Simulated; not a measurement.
# O-17 NMR of the central transition in Mg₃P₂O₈

Cell: a Materials Project structure (computed, not necessarily an observed phase), taken as it stands.

Space group P2_1/c (No. 14); a = 5.8897, b = 4.7260, c = 10.1948 Å, β = 90.80°.

```
site  Wyckoff  site symmetry       x       y       z
 Mg1       4e              1  0.2376  0.0125  0.2777
 Mg4       2b             -1  0.5000  0.5000  0.5000
   P       4e              1  0.7441  0.4247  0.9030
 O11       4e              1  0.2750  0.2456  0.6042
 O12       4e              1  0.7448  0.1873  0.5443
 O14       4e              1  0.4680  0.7297  0.1612
 O15       4e              1  0.9408  0.3091  0.8230
```

One atom of each set is listed.

The numbers come from a DFT calculation (r2SCAN, plane waves and PAW, scalar-relativistic, 500 eV cutoff, Γ-centred 4×5×3 k-points, Fermi–Dirac smearing 0.02 eV).

O-17 has I = 5/2 and Q = -25.58 mb (Pyykkö 2018); at 18.8 T its Larmor frequency is ν₀ = 108.6 MHz. Only the quadrupole interaction is simulated: positions count from each site's isotropic chemical shift, and J coupling is left out, as are shift anisotropy and dipolar coupling, which fast spinning averages.

Task: Give C_Q, η, the quadrupolar product P_Q = |C_Q|(1 + η²/3)^½, the second-order isotropic shift and the breadth of the pattern (fast magic-angle spinning) for each O site.

Result: 

```csv
site,first shell,C_Q (MHz),η,P_Q (MHz),δ_QIS (ppm),breadth (kHz)
O11,"1 P at 1.52 Å, 2 Mg at 2.09–2.12 Å; also 1 Mg at 3.33 Å",-5.52,0.31,5.61,-16.0,4.00
O12,"1 P at 1.53 Å, 2 Mg at 2.05–2.11 Å",-5.47,0.38,5.60,-16.0,4.01
O14,"1 P at 1.58 Å, 3 Mg at 2.09–2.26 Å",-5.07,0.16,5.09,-13.2,3.21
O15,"1 P at 1.53 Å, 2 Mg at 2.00–2.11 Å",-5.28,0.32,5.37,-14.7,3.66
```

δ_QIS = −(ν_Q²/30ν₀²)[I(I+1) − 3/4](1 + η²/3) × 10⁶ ppm with ν_Q = 3|C_Q|/[2I(2I−1)]; it falls as 1/B₀² in ppm, and the breadth as 1/B₀ in kHz.

At O11, O12, O14 and O15 V_zz points along its shortest bond, to P (within 6°) in each case.

Timing: the run behind this (26 atoms in its input) took 2.4 min of wall time on one thread of Arm Neoverse V1. Launch command: `dft run input.yaml --threads 1 --pin off --max-ram 2560MiB --backend cpu --events-out ev --progress --plain --runs-dir out`. The host was shared with other jobs. The program was a development build.
